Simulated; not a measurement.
Rigid (110) slab of InP, space group Fm-3m (No. 225):

```
CELL_PARAMETERS angstrom
3.86019 0.00000 0.00000
0.00000 5.45913 0.00000
0.00000 0.00000 22.79029
ATOMIC_POSITIONS crystal
In 0.50000 0.50000 0.37297
P 0.50000 0.00000 0.37297
In 0.00000 0.00000 0.45766
P 0.00000 0.50000 0.45766
In 0.50000 0.50000 0.55065
P 0.50000 0.00000 0.54471
In 0.00000 0.00000 0.62309
P 0.00000 0.50000 0.62850
```

Theory: DFT PBEsol, scalar-relativistic, plane waves, PAW. Settings: cutoff 420 eV, Γ-centred mesh 8×6×1 on the computed 9-atom cell, Gaussian smearing of 0.10 eV; no spin polarisation. A dipole correction removes the field between periodic images along c.

An adatom of N is held over the places (i/6, j/6) of the 1×1 surface cell, counted from the highest atom (P), and only its height relaxes; one adatom per 21.1 Å².

**Question.** What is the energy landscape, counted from the lowest point of this grid?

**Answer.** Energies in eV:

| i | j=0 | j=1 | j=2 | j=3 | j=4 | j=5 |
| --- | --- | --- | --- | --- | --- | --- |
| 0 | 1.16 | 0.00 | 2.95 | 4.28 | 2.95 | 0.00 |
| 1 | 1.25 | 0.20 | 3.00 | 4.26 | 3.00 | 0.20 |
| 2 | 1.13 | 0.73 | 2.92 | 3.93 | 2.92 | 0.73 |
| 3 | 1.10 | 1.73 | 1.33 | 1.47 | 1.33 | 1.73 |
| 4 | 1.13 | 0.73 | 2.92 | 3.93 | 2.92 | 0.73 |
| 5 | 1.25 | 0.20 | 3.00 | 4.26 | 3.00 | 0.20 |

Heights over the highest slab atom in Å:

```
i j=0   j=1    j=2    j=3    j=4   j=5
0  1.55  1.26   1.58   1.88   1.58  1.26
1  1.42  1.11   1.46   1.78   1.46  1.11
2  0.90  0.54   1.03   1.37   1.03  0.54
3  0.37  0.30  -0.43  -0.23  -0.43  0.30
4  0.90  0.54   1.03   1.37   1.03  0.54
5  1.42  1.11   1.46   1.78   1.46  1.11
```

Spin polarisation was left out, and a magnetic state may lie lower.

The reference crystal is the rock-salt form of InP, which isn't its usual structure.

Wall-clock times, where recorded: PBEsol cell relaxation (2 atoms), 14 s on 2 threads of Arm Neoverse N1; PBEsol relaxation (17 runs, 8 to 9 atoms), 55 s to 2.9 min each on 4 threads of Arm Neoverse V1. Launch command of the longest: `dft run input.yaml --threads 4 --pin off --max-ram 10240MiB --backend cpu --events-out ev --progress --plain --runs-dir out`. This isn't a like-for-like benchmark. The hosts were shared, and the program was a development build.
